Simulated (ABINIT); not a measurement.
# TiNb (Cmmm) in ABINIT: band structure with PBEsol

Aim: the band structure of TiNb with PBEsol.

Everything below comes from runs of ABINIT 10.8.3 (patched build). Logs are shortened: lines on timing, memory, paths and dates and some standing lists are left out, and cuts for length are marked. The log counts tension as positive stress, the text compression.

## Step 1: Starting point

Symmetry: Cmmm, No. 65, orthorhombic system. The conventional cell has a = 3.282 Å, b = 4.636 Å, c = 4.646 Å, α = 90.00°, β = 90.00°, γ = 90.00°. Nb (site symmetry mmm) has 4 Nb at 2.84 Å and 4 Ti at 2.84 Å as nearest neighbours. Around Ti (site symmetry mmm) lie 4 Ti at 2.84 Å and 4 Nb at 2.84 Å.

The cell comes from a database or a generator and needn't be the stable form of this composition.

## Step 2: Band structure, PBEsol

run.abi reads:

```
ndtset 2

pp_dirpath "./"
pseudos "Nb.upf, Ti.upf"

acell 3*1.0
rprim
     3.1010489420    -4.3804710449     0.0000000000
     3.1010489420     4.3804710449     0.0000000000
     0.0000000000     0.0000000000     8.7795654731
ntypat 2
znucl 41 22
natom 2
typat 1 2
xred
     0.0000000000     0.0000000000     0.0000000000
     0.5000000000     0.5000000000     0.5000000000
chkprim 0
chksymtnons 0
tolsym 1.0e-6

ecut 42.0

ixc -116133

occopt 3
tsmear 0.00183747

nstep 100

iomode 3
prtwf 0
prteig 0
prtebands 0
prtden1 1

kptopt1 1
ngkpt1 10 10 6
nshiftk1 1
shiftk1 0.0 0.0 0.0
nband1 17
tolvrs1 1.0e-10

iscf2 -2
getden2 1
nband2 23
nbdbuf2 4
tolwfr2 1.0e-11
kptopt2 -11
ndivsm2 6
prteig2 1
kptbounds2
     0.0000000000     0.0000000000     0.0000000000
     0.3752897728     0.3752897728     0.0000000000
     0.0000000000     0.5000000000     0.0000000000
     0.0000000000     0.5000000000     0.5000000000
     0.3752897728     0.3752897728     0.5000000000
     0.0000000000     0.0000000000     0.5000000000
     0.0000000000     0.0000000000     0.0000000000
    -0.5000000000     0.5000000000     0.0000000000
    -0.3752897728     0.6247102272     0.0000000000
    -0.3752897728     0.6247102272     0.5000000000
    -0.5000000000     0.5000000000     0.5000000000
    -0.5000000000     0.5000000000     0.0000000000
```

Potentials or basis: PseudoDojo NC SR PBEsol v0.4.1 standard.

The run is started by

```bash
> abinit run.abi > log 2>&1
```

run.abo:

```text
.Version 10.8.3 of ABINIT
 DATASET    1 : space group Cm m m (# 65); Bravais oC (1-face-center ortho.)
================================================================================
 Values of the parameters that define the memory need for DATASET  1.
     intxc =       0    ionmov =       0      iscf =       7    lmnmax =       6
     lnmax =       6     mgfft =      54  mpssoang =       3    mqgrid =    3001
     natom =       2  nloc_mem =       1    nspden =       1   nspinor =       1
    nsppol =       1      nsym =       8    n1xccc =    2501    ntypat =       2
    occopt =       3   xclevel =       2
       mpw =        3122          nfft =       55296          nkpt =         124
================================================================================
================================================================================

 DATASET    2 : space group Cm m m (# 65); Bravais oC (1-face-center ortho.)
================================================================================
 Values of the parameters that define the memory need for DATASET  2.
     intxc =       0    ionmov =       0      iscf =      -2    lmnmax =       6
     lnmax =       6     mgfft =      54  mpssoang =       3    mqgrid =    3001
     natom =       2  nloc_mem =       1    nspden =       1   nspinor =       1
    nsppol =       1      nsym =       8    n1xccc =    2501    ntypat =       2
    occopt =       3   xclevel =       2
       mpw =        3134          nfft =       55296          nkpt =         118
================================================================================
================================================================================

--------------------------------------------------------------------------------
------------- Echo of variables that govern the present computation ------------
--------------------------------------------------------------------------------
 -outvars: echo values of preprocessed input variables --------
            acell      1.0000000000E+00  1.0000000000E+00  1.0000000000E+00 Bohr
              amu      9.29063800E+01  4.78800000E+01
          chkprim           0
      chksymtnons           0
             ecut      4.20000000E+01 Hartree
           getden1          0
           getden2          1
             iscf1          7
             iscf2         -2
                       outvar_i_n : Printing only first  50 k-points.
              ixc     -116133
           jdtset        1    2
                       outvar_i_n : Printing only first  50 k-points.
           kptopt1          1
           kptopt2        -11
         kptrlatt       10    0    0      0   10    0      0    0    6
          kptrlen1     5.26773928E+01
          kptrlen2     3.00000000E+01
            natom           2
            nband1         17
            nband2         23
           nbdbuf1          0
           nbdbuf2          4
           ndtset           2
           ndivsm1          0
           ndivsm2          6
            ngfft          32      32      54
             nkpt1        124
             nkpt2        118
            nstep         100
             nsym           8
           ntypat           2
                       prtocc : prtvol=0, do not print more k-points.
           occopt           3
        prtebands           0
           prteig1          0
           prteig2          1
            prtwf           0
            rprim      3.1010489420E+00 -4.3804710449E+00  0.0000000000E+00
                       3.1010489420E+00  4.3804710449E+00  0.0000000000E+00
                       0.0000000000E+00  0.0000000000E+00  8.7795654731E+00
           shiftk1     0.00000000E+00  0.00000000E+00  0.00000000E+00
           shiftk2     5.00000000E-01  5.00000000E-01  5.00000000E-01
          spgroup          65
           tolsym      1.00000000E-06
           tolvrs1     1.00000000E-10
           tolvrs2     0.00000000E+00
[... 209 lines left out ...]
  4.62E-12  8.14E-12  4.97E-12  5.61E-12  2.48E-12  3.72E-12  7.82E-13  9.72E-12
  1.77E-12  9.22E-12  9.47E-12  1.17E-11  8.89E-10  3.58E-11  4.35E-05
 -1.6250E+00 -1.5470E+00 -7.5917E-01 -7.4901E-01 -7.4563E-01 -6.6708E-01
 -6.5152E-01 -6.4377E-01  2.2334E-01  3.2514E-01  3.9876E-01  4.6888E-01
  4.6914E-01  4.6962E-01  5.0385E-01  5.4173E-01  5.4443E-01  5.6366E-01
  5.8277E-01  6.3431E-01  8.2174E-01  8.9537E-01  1.0195E+00
 Non-SCF case, kpt    2 (  0.02085  0.02085  0.00000), residuals and eigenvalues=
  4.27E-12  5.66E-12  2.99E-12  1.88E-12  9.17E-12  1.45E-12  4.46E-12  7.25E-12
  6.60E-12  1.93E-12  7.26E-12  4.55E-12  6.94E-12  8.72E-12  2.78E-12  9.56E-12
  1.74E-12  4.86E-12  9.26E-12  1.40E-10  4.80E-08  2.22E-09  1.78E-05
 -1.6250E+00 -1.5470E+00 -7.5911E-01 -7.4912E-01 -7.4571E-01 -6.6708E-01
 -6.5179E-01 -6.4396E-01  2.2457E-01  3.2631E-01  3.9858E-01  4.6884E-01
[... 916 lines left out ...]
  3.29E-12  4.55E-12  6.21E-12  4.62E-12  3.61E-12  4.58E-12  2.87E-12  4.07E-12
  8.56E-12  3.09E-12  9.09E-12  2.10E-12  2.67E-12  8.99E-12  1.45E-06
 -1.6209E+00 -1.5387E+00 -7.6618E-01 -7.5746E-01 -7.5355E-01 -6.8804E-01
 -6.6964E-01 -6.6069E-01  3.1302E-01  3.3410E-01  3.4907E-01  4.0676E-01
  4.9688E-01  5.4711E-01  5.7342E-01  5.8903E-01  6.0652E-01  6.0846E-01
  6.7044E-01  7.5449E-01  7.6434E-01  7.6662E-01  8.3258E-01
 Non-SCF case, kpt  118 ( -0.50000  0.50000  0.00000), residuals and eigenvalues=
  2.40E-12  6.65E-12  1.70E-12  3.78E-12  2.26E-12  6.59E-12  5.70E-12  8.56E-12
  7.92E-12  9.79E-12  5.23E-12  2.43E-12  4.70E-12  3.08E-12  2.93E-12  8.78E-12
  7.43E-12  2.60E-12  3.63E-12  2.33E-12  7.15E-12  1.95E-12  5.09E-07
 -1.6209E+00 -1.5387E+00 -7.6619E-01 -7.5748E-01 -7.5360E-01 -6.8802E-01
 -6.6962E-01 -6.6061E-01  3.1225E-01  3.3332E-01  3.4797E-01  4.0554E-01
  5.0242E-01  5.4917E-01  5.6729E-01  5.8899E-01  6.1134E-01  6.1188E-01
  6.7049E-01  7.5436E-01  7.5912E-01  7.6751E-01  8.3137E-01

--- !ResultsGS
iteration_state: {dtset: 2, }
comment   : Summary of ground state results
lattice_vectors:
- [  3.1010489,  -4.3804710,   0.0000000, ]
- [  3.1010489,   4.3804710,   0.0000000, ]
- [  0.0000000,   0.0000000,   8.7795655, ]
lattice_lengths: [   5.36703,    5.36703,    8.77957, ]
lattice_angles: [ 90.000,  90.000, 109.409, ] # degrees, (23, 13, 12)
lattice_volume:   2.3852420E+02
convergence: {deltae:  0.000E+00, res2:  0.000E+00, residm:  9.999E-12, diffor:  0.000E+00, }
etotal    :  -1.21549860E+02
entropy   :   0.00000000E+00
fermie    :   4.42071853E-01
cartesian_stress_tensor: null
pressure_GPa: null
xred      :
- [  0.0000E+00,   0.0000E+00,   0.0000E+00, Nb]
- [  5.0000E-01,   5.0000E-01,   5.0000E-01, Ti]
cartesian_forces: null
force_length_stats: {min: null, max: null, mean: null, }
...

 Integrated electronic density in atomic spheres:
 ------------------------------------------------
 Atom  Sphere_radius  Integrated_density
    1        2.00000          9.45755137
    2        2.00000          9.51930217
================================================================================

 ----iterations are completed or convergence reached----

 Mean square residual over all n,k,spin=   50.536E-13; max=  99.994E-13
 reduced coordinates (array xred) for    2 atoms
       0.000000000000      0.000000000000      0.000000000000
       0.500000000000      0.500000000000      0.500000000000

 cartesian coordinates (angstrom) at end:
    1      0.00000000000000     0.00000000000000     0.00000000000000
    2      1.64100442888798     0.00000000000000     2.32297298342174
 length scales=  1.000000000000  1.000000000000  1.000000000000 bohr
              =  0.529177210544  0.529177210544  0.529177210544 angstroms
 Eigenvalues (hartree) for nkpt= 118  k points:
 kpt#   1, nband= 23, wtk=  1.00000, kpt=  0.0000  0.0000  0.0000 (reduced coord)
  -1.62499   -1.54703   -0.75917   -0.74901   -0.74563   -0.66708   -0.65152   -0.64377
   0.22334    0.32514    0.39876    0.46888    0.46914    0.46962    0.50385    0.54173
   0.54443    0.56366    0.58277    0.63431    0.82174    0.89537    1.01947
 kpt#   2, nband= 23, wtk=  1.00000, kpt=  0.0208  0.0208  0.0000 (reduced coord)
  -1.62497   -1.54699   -0.75911   -0.74912   -0.74571   -0.66708   -0.65179   -0.64396
   0.22457    0.32631    0.39858    0.46884    0.46937    0.46948    0.50169    0.54204
   0.54355    0.56421    0.58217    0.63737    0.82110    0.89628    1.01926
 kpt#   3, nband= 23, wtk=  1.00000, kpt=  0.0417  0.0417  0.0000 (reduced coord)
  -1.62489   -1.54685   -0.75892   -0.74943   -0.74596   -0.66709   -0.65258   -0.64452
   0.22819    0.32979    0.39809    0.46786    0.46908    0.47084    0.49592    0.54078
   0.54294    0.56584    0.58060    0.64591    0.81922    0.89871    1.01965
 kpt#   4, nband= 23, wtk=  1.00000, kpt=  0.0625  0.0625  0.0000 (reduced coord)
  -1.62477   -1.54662   -0.75860   -0.74993   -0.74636   -0.66710   -0.65385   -0.64546
   0.23414    0.33545    0.39740    0.46596    0.46852    0.47327    0.48822    0.53584
   0.54436    0.56852    0.57857    0.65861    0.81622    0.90173    1.00581
 kpt#   5, nband= 23, wtk=  1.00000, kpt=  0.0834  0.0834  0.0000 (reduced coord)
[... 441 lines left out ...]
   0.31869    0.34023    0.35755    0.41641    0.46909    0.53295    0.57646    0.58451
   0.58927    0.60592    0.67007    0.75502    0.75912    0.79766    0.84072
 kpt# 116, nband= 23, wtk=  1.00000, kpt= -0.5000  0.5000  0.1250 (reduced coord)
  -1.62092   -1.53873   -0.76614   -0.75742   -0.75340   -0.68809   -0.66971   -0.66089
   0.31524    0.33643    0.35232    0.41040    0.48418    0.54133    0.58790    0.58912
   0.59382    0.59881    0.67029    0.75478    0.76387    0.77826    0.83596
 kpt# 117, nband= 23, wtk=  1.00000, kpt= -0.5000  0.5000  0.0625 (reduced coord)
  -1.62093   -1.53872   -0.76618   -0.75746   -0.75355   -0.68804   -0.66964   -0.66069
   0.31302    0.33410    0.34907    0.40676    0.49688    0.54711    0.57342    0.58903
   0.60652    0.60846    0.67044    0.75449    0.76434    0.76662    0.83258
 kpt# 118, nband= 23, wtk=  1.00000, kpt= -0.5000  0.5000  0.0000 (reduced coord)
  -1.62093   -1.53872   -0.76619   -0.75748   -0.75360   -0.68802   -0.66962   -0.66061
   0.31225    0.33332    0.34797    0.40554    0.50242    0.54917    0.56729    0.58899
   0.61134    0.61188    0.67049    0.75436    0.75912    0.76751    0.83137

== END DATASET(S) ==============================================================
================================================================================

 -outvars: echo values of variables after computation  --------
            acell      1.0000000000E+00  1.0000000000E+00  1.0000000000E+00 Bohr
           etotal1    -1.2154985961E+02
            fcart1    -0.0000000000E+00 -0.0000000000E+00 -0.0000000000E+00
                      -0.0000000000E+00 -0.0000000000E+00 -0.0000000000E+00
            rprim      3.1010489420E+00 -4.3804710449E+00  0.0000000000E+00
                       3.1010489420E+00  4.3804710449E+00  0.0000000000E+00
                       0.0000000000E+00  0.0000000000E+00  8.7795654731E+00
           strten1     2.1365603472E-04  1.8869735915E-04  1.8241753319E-04
                       0.0000000000E+00  0.0000000000E+00  0.0000000000E+00
           xangst      0.0000000000E+00  0.0000000000E+00  0.0000000000E+00
                       1.6410044289E+00  0.0000000000E+00  2.3229729834E+00
             xred      0.0000000000E+00  0.0000000000E+00  0.0000000000E+00
                       5.0000000000E-01  5.0000000000E-01  5.0000000000E-01
 Calculation completed.
```

It took 4.9 min on 1 thread of Arm Neoverse V2, shared host; peak memory 0.19 GiB.

What came out:

| Property | Result |
| --- | --- |
| Free energy | -3307.5402 eV |
| Pressure | -5.7 GPa |
| Band gap on the k mesh | none (metal or under the smearing width) |
| Valence electrons inside the program's atomic spheres | Nb 9.46; Ti 9.52 |

Levels at the corners of the path, in eV from the Fermi level:
```
point  band 8  band 9  band 10  band 11  band 12  band 13  band 14  band 15  band 16  band 17
    Γ  -29.55   -5.95    -3.18    -1.18     0.73     0.74     0.75     1.68     2.71     2.79
    X  -30.06   -2.46    -2.31    -1.98    -1.18     0.40     2.77     2.86     3.14     3.46
    S  -29.69   -2.57    -1.63    -1.53    -0.78    -0.42     0.23     2.47     3.08     3.09
    R  -29.68   -3.34    -3.06    -1.24    -0.67     1.31     2.08     2.78     2.88     3.48
    A  -30.05   -1.74    -1.69    -1.16    -0.74    -0.69    -0.49     3.09     3.12     3.61
    Z  -29.55   -4.22    -3.83    -0.76    -0.23     0.17     0.49     2.32     2.39     2.76
    Γ  -29.55   -5.95    -3.18    -1.18     0.73     0.74     0.75     1.68     2.71     2.79
    Y  -30.01   -3.53    -2.96    -2.56    -0.99     1.64     2.91     3.41     4.00     4.61
   X1  -30.06   -2.46    -2.31    -1.98    -1.18     0.40     2.77     2.86     3.14     3.46
   A1  -30.05   -1.74    -1.69    -1.16    -0.74    -0.69    -0.49     3.09     3.12     3.61
    T  -30.06   -2.89    -2.05    -1.48    -0.79     0.84     1.19     1.72     1.96     4.02
    Y  -30.01   -3.53    -2.96    -2.56    -0.99     1.64     2.91     3.41     4.00     4.61
```
